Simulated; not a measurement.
Crystal: CaPb3.

```
Pb Ca
1.0
     4.89100    0.00000    0.00000
     0.00000    4.89100    0.00000
     0.00000    0.00000    4.89100
Pb Ca
3 1
Direct
  0.50000 0.50000 0.00000
  0.50000 0.00000 0.50000
  0.00000 0.50000 0.50000
  0.00000 0.00000 0.00000
```

```yaml
Program: an electronic-structure code
Task: single point
Functional: PBEsol
Potentials_or_basis: built-in PAW
Cutoff: "420 eV (not typed: the program's choice for these potentials)"
k_mesh: 6 × 6 × 6
Occupations: fermi-dirac, width 0.05 eV
Spin: no spin polarisation
```

On this cell: pressure -0.8 GPa; largest force zero by symmetry; band gap on the k mesh none (metal or under the smearing width).

The same run follows on a disturbed copy (atoms moved at random, drawn with an rms of 0.05 Å):

```
Pb Ca
1.0
     4.89100    0.00000    0.00000
     0.00000    4.89100    0.00000
     0.00000    0.00000    4.89100
Pb Ca
3 1
Direct
  0.50062 0.51053 0.99464
  0.49586 0.99979 0.49938
  0.99999 0.51026 0.48807
  0.00379 0.99740 0.99841
```

Question: What does the disturbed cell give?

Answer: The energy (extrapolated to zero smearing) moves by +2.7 meV/atom; pressure -0.7 GPa; largest force 0.231 eV/Å; band gap on the k mesh none (metal or under the smearing width).

Forces on the atoms (eV/Å):
```
Pb   0.028 -0.123 -0.010
Pb   0.067  0.041 -0.008
Pb  -0.013 -0.122  0.087
Ca  -0.083  0.205 -0.070
```

Caveats: the PAW data sets come from PBE, with cores solved anew for the run's functional, which leaves a small shift of forces and pressure.

Cost: of two timed runs behind this (PBEsol single point; inputs of 4 atoms), the shorter took 2.9 s of wall time and the longer 24 s, on one thread of Intel Xeon at 2.3 GHz. Launch command: `dft run input.yaml --threads 1 --pin off --max-ram 3584MiB --backend cpu --events-out ev --progress --plain --runs-dir out`. The hosts were shared with other jobs. The program was a development build.
